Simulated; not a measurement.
# TiMo (Cmmm): further runs

One crystal, TiMo, is run at these levels: PBEsol; tasks: band structure.

Everything below comes from runs of the program. Logs are shortened: lines on timing, memory, paths and dates and some standing lists are left out, and cuts for length are marked.

## 1. The crystal as given

The structure is orthorhombic, space group Cmmm (No. 65). The conventional cell has a = 3.060 Å, b = 4.532 Å, c = 4.251 Å, α = 90.00°, β = 90.00°, γ = 90.00°. Mo (site symmetry mmm) is surrounded by 4 Ti at 2.62 Å and 4 Mo at 2.73 Å. Ti (site symmetry mmm) is surrounded by 4 Mo at 2.62 Å and 4 Ti at 2.73 Å.

The cell comes from a database or a generator and needn't be the stable form of this composition.

## 2. Band structure, PBEsol, 14.74 Å³/atom

File input.yaml:

```yaml
crystal:
  lattice:
    - [1.52982912, -2.266005931, 0.0]
    - [1.52982912, 2.266005931, 0.0]
    - [0.0, 0.0, 4.2507215034]
  atoms:
    - { symbol: Mo, position: [0.0, 0.0, 0.0] }
    - { symbol: Ti, position: [0.5, 0.5, 0.5] }
hamiltonian:
  xc: pbesol
  pseudopotentials: { kind: paw }
kpoints:
  mp_grid: { grid: [9, 9, 5] }
  band_path:
    path:
      - [[0.0, 0.0, 0.0], [0.3639472297, 0.3639472297, 0.0], [0.0, 0.5, 0.0], [0.0, 0.5, 0.5], [0.3639472297, 0.3639472297, 0.5], [0.0, 0.0, 0.5], [0.0, 0.0, 0.0], [-0.5, 0.5, 0.0], [-0.3639472297, 0.6360527703, 0.0], [-0.3639472297, 0.6360527703, 0.5], [-0.5, 0.5, 0.5], [-0.5, 0.5, 0.0]]
      - [[0.0, 0.0, 0.5], [-0.5, 0.5, 0.5]]
    npoints: 14
scf:
  occupations: { method: fermi_dirac, width: 0.05 }
  n_extra_bands: 6
output:
  forces: true
  stress: true
  eigenvalues: true
  fatbands: true
```

Potentials or basis: built-in PAW.

Started as:

```
$ dft run input.yaml --threads 2 --pin off --max-ram 5632MiB --backend cpu --events-out ev --progress --plain --runs-dir out
```

The program printed:

```text
Warning: RAYON_NUM_THREADS=2 ignored (pool sized by the plan → 2); use --threads N
scf.n_extra_bands = 6 over 13 filled bands (N_el = 26.0): the run solves 19 bands
Engine: dft, aarch64-unknown-linux-gnu
Pseudopotentials: kind: paw
Pseudopotential: Mo, paw, valence charge 14, recommended cutoff 420 eV (normal), Mo.paw
Pseudopotential: Ti, paw, valence charge 12, recommended cutoff 420 eV (normal), Ti.paw
Functional definition: PBEsol
  exchange = pbesol_x
  correlation = pbesol_c
Crystal: 2 atoms, lattice volume = 29.471 Å³
Basis set: ecut = 420 eV, 605 PW (Γ), exchange–correlation on 40×40×60 points (8 copies of the dense FFT grid, shifted against one another)
Bands: 19, of which v1, the nominal top of the filled ones, is band 13 counted from 1 (12 counted from 0)
Symmetry: 8 space group operations
Space group: Cmmm (ITA 65), of the structure as read, at distance tolerance 3.1e-5 Å
k-points: 75 of 405
Non-local potential: Mo, projectors of the file, l = 0: 3, l = 1: 2, l = 2: 2, l = 3: 1
Non-local potential: Ti, projectors of the file, l = 0: 3, l = 1: 2, l = 2: 3, l = 3: 1
PAW form: soft (Blöchl's): semilocal exchange-correlation on the pseudo side does not see the compensation charge
PAW frozen core: Mo, regenerated for the run's functional, and the local potential with it (the file was generated under x = pbe(κ = 0.804, μ = 0.2195149727645171), c = pbe(β = 0.06672455060314922))
PAW frozen core: Ti, regenerated for the run's functional, and the local potential with it (the file was generated under x = pbe(κ = 0.804, μ = 0.2195149727645171), c = pbe(β = 0.06672455060314922))
PAW one-centre angular grid: Mo, 590 points (default); XC on 64 Gauss nodes
PAW one-centre angular grid: Ti, 590 points (default); XC on 64 Gauss nodes
Initial density: superposition of atomic densities (neutral atoms: chi_scale 0, normalization atom), corrected by the library's trained network
Initial wavefunctions: pseudopotential atomic-orbital guess
Functional: x = pbesol(κ = 0.804, μ = 0.12345679012345678), c = pbesol(β = 0.046)
SCF iter   1: F=—  HF=-7371.509987 eV  |F-HF|=—  |Δ(HF+E_count)|=         —  Δρ=8.63e-3  dr2=2.89e-2  ethr=1.77e-3  ⟨swp⟩=5.1  Hψ=5848  notcnv=0
preconditioner: auto → none  [metal: Δε(μ)=0.026 eV  Ē_g=5.073 eV  σ=0.050 eV  W_gap=0.13  n_scr=6 (ndim 8)  ℏωp=21.6 eV  f_vac=0.000  D(μ)=2.81/eV (n_scr^D=36)  sad-step TF]
SCF iter   2: F=—  HF=-7371.507993 eV  |F-HF|=—  |Δ(HF+E_count)|=   1.99e-3  Δρ=5.96e-3  dr2=1.94e-2  ethr=1.11e-4  ⟨swp⟩=1.0  Hψ=2028  notcnv=0  defer=23
SCF iter   3: F=—  HF=-7371.506261 eV  |F-HF|=—  |Δ(HF+E_count)|=   1.73e-3  Δρ=1.17e-3  dr2=3.48e-4  ethr=7.45e-5  ⟨swp⟩=1.3  Hψ=1400  notcnv=0  defer=23
SCF iter   4: F=—  HF=-7371.506176 eV  |F-HF|=—  |Δ(HF+E_count)|=   8.47e-5  Δρ=5.45e-4  dr2=2.62e-4  ethr=1.34e-6  ⟨swp⟩=2.1  Hψ=2245  notcnv=0  defer=23
SCF iter   5: F=—  HF=-7371.506145 eV  |F-HF|=—  |Δ(HF+E_count)|=   3.09e-5  Δρ=8.93e-5  dr2=1.53e-6  ethr=1.01e-6  ⟨swp⟩=1.1  Hψ=1375  notcnv=0  defer=23
SCF iter   6: F=—  HF=-7371.506142 eV  |F-HF|=—  |Δ(HF+E_count)|=   3.59e-6  Δρ=1.71e-5  dr2=1.04e-7  ethr=5.88e-9  ⟨swp⟩=2.0  Hψ=1749  notcnv=0  defer=31
SCF iter   7: F=-7371.506142 eV  HF=-7371.506142 eV  |F-HF|=2.83e-10  |Δ(HF+E_count)|=   1.09e-8  Δρ=2.28e-6  dr2=6.91e-10  ethr=3.85e-10  ⟨swp⟩=5.7  Hψ=4455  notcnv=0
SCF 1 converged in 7 iterations: F = -7371.506142 eV  dr2 = 6.91e-10
NSCF: frozen V_eff on 170 k-points
SCF converged after 7 iterations
Free energy (F): -7371.506142 eV
Harris-Foulkes:  -7371.506142 eV  (|F-HF|=2.83e-10)
Internal energy: -7371.483551 eV  (E = F + TS)
E sigma→0 (E₀):  -7371.494846 eV
Entropy (-TS):   -0.022591 eV (-11.296 meV/atom)
Fermi energy:    18.794092 eV
--- Per-component energies (eV) ---
  E_band       = -164.090496
  E_kinetic    = 720.645001
  E_local      = -1482.047440  (includes V_loc(G=0)·N_el)
  E_nonlocal   = 155.554469
  E_hartree    = 556.173148
  E_xc         = -281.353217
  E_vxc        = -352.998852  (∫ρ·V_xc dr)
  E_paw        = -4167.539140  (= ΣΔE_a)
  E_vpaw       = -317.590408  (= ΣTr[D̂ρ^β])
  E_aug_tail   = 0.000174  (compensation charges beyond the density's cutoff)
  E_ewald      = -2873.265229
  E_core_change = 0.348684  (= ΣΔE_core)
  E_smearing   = -0.022591  (= −TS)
  E_closure    = -0.000000  (closes the sum)
  Σ components = -7371.506142   (vs F -7371.506142, Δ=0.00e0)
--- Forces (eV/Å), atoms counted from 1 ---
  atom   1  Mo    -0.00000000     0.00000000     0.00000000
  atom   2  Ti     0.00000000    -0.00000000     0.00000000
  max |Σ_I F_I| component: 1.08e-29 eV/Å
--- Stress (GPa, compression-positive) ---
        9.845567       0.000000       0.000000
        0.000000       9.707337      -0.000000
        0.000000      -0.000000       7.005831
  P = ⅓ Tr σ = 8.8529 GPa (88.529 kbar)
--- Band table (eV; the first three rows and the last of 75) ---
  k-point 0: bands = ["-41.4508", "-37.1318", "-15.8435", "-15.1319", "-14.9217", "-13.2407", "-13.1927", "-13.1040", "12.2599", "14.6120", "16.8131", "18.5800", "18.7482", "19.7354", "21.2510", "21.3841", "21.4746", "21.8017", "22.0621"]
  k-point 1: bands = ["-41.4490", "-37.1356", "-15.7678", "-15.1206", "-14.9215", "-13.3364", "-13.2081", "-13.1040", "12.6967", "14.7586", "16.9316", "18.8437", "18.9906", "19.5292", "20.1257", "21.1348", "21.4100", "21.5950", "22.0016"]
  k-point 2: bands = ["-41.4460", "-37.1416", "-15.6318", "-15.1021", "-14.9212", "-13.5046", "-13.2334", "-13.1039", "13.7121", "14.9034", "17.1677", "18.3374", "19.1561", "19.4156", "20.1237", "20.3020", "21.2173", "21.3092", "21.9078"]
  k-point 74: bands = ["-41.2260", "-36.9735", "-16.1216", "-15.5360", "-15.4045", "-13.9048", "-13.5200", "-13.3646", "14.9520", "15.5693", "16.7232", "17.7150", "18.5219", "20.1637", "20.7897", "21.1072", "23.1578", "23.5047", "25.2111"]
```

It took 2.7 s on 2 threads of Arm Neoverse V2, shared host; peak memory 0.3 GiB.

Results:

```yaml
Free_energy: -7371.5061 eV
Pressure: 8.9 GPa
Band_gap_on_the_k_mesh: none (metal or under the smearing width)
```

Caveat: the PAW data sets come from PBE, with cores solved anew for the run's functional, which leaves a small shift of forces and pressure.

## 3. Band structure, PBEsol, 15.36 Å³/atom

input.yaml, as its differences from that of step 2:

```diff
@@ -2,4 +2,4 @@
   lattice:
-    - [1.52982912, -2.266005931, 0.0]
-    - [1.52982912, 2.266005931, 0.0]
+    - [1.56170056, -2.3132143879, 0.0]
+    - [1.56170056, 2.3132143879, 0.0]
     - [0.0, 0.0, 4.2507215034]
@@ -25,2 +25,2 @@
   eigenvalues: true
-  fatbands: true
+  fatbands: false
```

Potentials or basis: built-in PAW.

Started as:

```
$ dft run input.yaml --threads 2 --pin off --max-ram 5632MiB --backend cpu --events-out ev --progress --plain --runs-dir out
```

Run time: 2.2 s. Hardware: 2 threads of Arm Neoverse V2, shared host; peak memory 0.3 GiB.

The run converged. Its results:

- Free energy: -7371.5456 eV
- Pressure: 0.5 GPa
- Band gap on the k mesh: none (metal or under the smearing width)

Caveat: the PAW data sets come from PBE, with cores solved anew for the run's functional, which leaves a small shift of forces and pressure.
